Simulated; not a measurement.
**Ti2CS (P6_3/mmc): equation of state**

The task here is to estimate one member of a computed series from the others.

Method: DFT r²SCAN, scalar-relativistic, plane waves, PAW.

## The structure to begin with

Symmetry: P6_3/mmc, No. 194, hexagonal system. Conventional cell: a = 3.201 Å, b = 3.201 Å, c = 11.222 Å, α = 90.00°, β = 90.00°, γ = 120.00°. Around Ti (site symmetry 3m) lie 3 C at 2.16 Å and 3 S at 2.51 Å. C (site symmetry -3m) has 6 Ti at 2.16 Å as nearest neighbours. Around S (site symmetry -6m2) lie 6 Ti at 2.51 Å.

Coordinates:

```cif
data_structure
_symmetry_space_group_name_H-M 'P6_3/mmc'
_symmetry_Int_Tables_number 194
_cell_length_a 3.2014
_cell_length_b 3.2014
_cell_length_c 11.2222
_cell_angle_alpha 90.000
_cell_angle_beta 90.000
_cell_angle_gamma 120.000
_cell_volume 99.60
loop_
_atom_site_label
_atom_site_type_symbol
_atom_site_symmetry_multiplicity
_atom_site_Wyckoff_symbol
_atom_site_fract_x
_atom_site_fract_y
_atom_site_fract_z
_atom_site_occupancy
Ti1 Ti 4 f 0.33333 0.66667 0.09903 1
C1 C 2 a 0.00000 0.00000 0.00000 1
S1 S 2 d 0.66667 0.33333 0.25000 1
```

This cell comes from an earlier session at r²SCAN: 12.451 Å³/atom at 0.13 GPa, on a 12×12×4 mesh.

Volume factors to run: 0.980, 1.020, 0.960, 1.040.

Set-up of the first run:

The input, input.yaml:

```yaml
crystal:
  lattice:
    - [3.1798658486, 0.0, 0.0]
    - [-1.5899329243, 2.7538446055, 0.0]
    - [0.0, 0.0, 11.1469269886]
  atoms:
    - { symbol: Ti, position: [0.3333333333, 0.6666666667, 0.0990344881] }
    - { symbol: Ti, position: [0.6666666667, 0.3333333333, 0.5990344881] }
    - { symbol: Ti, position: [0.3333333333, 0.6666666667, 0.4009655119] }
    - { symbol: Ti, position: [0.6666666667, 0.3333333333, 0.9009655119] }
    - { symbol: C, position: [0.0, 0.0, 0.0] }
    - { symbol: C, position: [0.0, 0.0, 0.5] }
    - { symbol: S, position: [0.6666666667, 0.3333333333, 0.25] }
    - { symbol: S, position: [0.3333333333, 0.6666666667, 0.75] }
basis:
  ecutwfc: 500
  ecutrho_ratio: 4
kpoints:
  mp_grid: { grid: [12, 12, 4] }
hamiltonian:
  xc: r2scan
scf:
  occupations: { method: gaussian, width: 0.05 }
output:
  forces: true
  stress: true
  eigenvalues: true
relax:
  f_tol: 0.01
  max_steps: 40
  cell: { stress_tol: 0.1, fix: [volume] }
```

On the command line:

```console
> dft run input.yaml --threads 4 --pin off --max-ram 10240MiB --backend cpu --events-out ev --progress --plain --runs-dir out
```

Steps of the session up to this table: Volume × 0.980; At 1.020 of the relaxed volume; Scaling the volume by 0.960; Volume × 1.040.

One table of the session follows, with a row left open; its other results are not shown here.

It belongs to the step «Energy and pressure against volume». 

```
volume (Å³/atom)  energy (meV/atom)  pressure (GPa)
          11.952              13.03            8.53
          12.202               3.26            4.12
          12.451               0.00            0.13
          12.700                  ?               ?
          12.949              10.47           -6.65
```

Q: Estimate the row for volume (Å³/atom) = 12.700 from the others.

Worked estimate for «energy (meV/atom)». A straight line through the neighbours (12.451, 0.00) and (12.949, 10.47) gives 0.00 + (10.47 − 0.00) × (12.700 − 12.451) / (12.949 − 12.451) = 5.23; a parabola fitted to 3 rows on both sides gives 2.40.

**Answer.** energy (meV/atom): 2.60; pressure (GPa): -3.43. In «energy (meV/atom)» the line misses by +2.63 and the parabola by -0.20.

Wall time of the runs with 8 atoms in the input, where recorded: r2SCAN fixed-volume relaxation (4 runs), 38 to 53 s each; r2SCAN single point, 75 s. They ran on 4 threads of Intel Xeon Platinum 8259CL (Skylake/Cascade Lake). The times give a sense of scale, and aren't a controlled comparison. The hosts were shared, and the program was a development build.
